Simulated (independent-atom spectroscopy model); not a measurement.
**Cr₃Ir: neutron scattering length density**

Material: Cr₃Ir, density 11.369 g/cm³ (from a cell in the Crystallography Open Database). Calculated from tabulated bound coherent scattering lengths (real part) and cross sections, with absorption scaled as 1/v; nuclear scattering only. The compound holds a resonant absorber, so the scattering length and the 1/v rule are uncertain.

Wavelength 1.798 Å.

```
Scattering length density                                : 4.23 × 10⁻⁶ Å⁻²
Absorption coefficient                                   : 8.54 cm⁻¹
Incoherent coefficient                                   : 0.108 cm⁻¹
N × coherent cross section (no crystal structure)        : 0.375 cm⁻¹
1/e length, absorption and incoherent                    : 1.16 mm
X-ray scattering length density at Cu Kα (rₑNΣf₁, Henke) : 79.9 × 10⁻⁶ Å⁻²
```
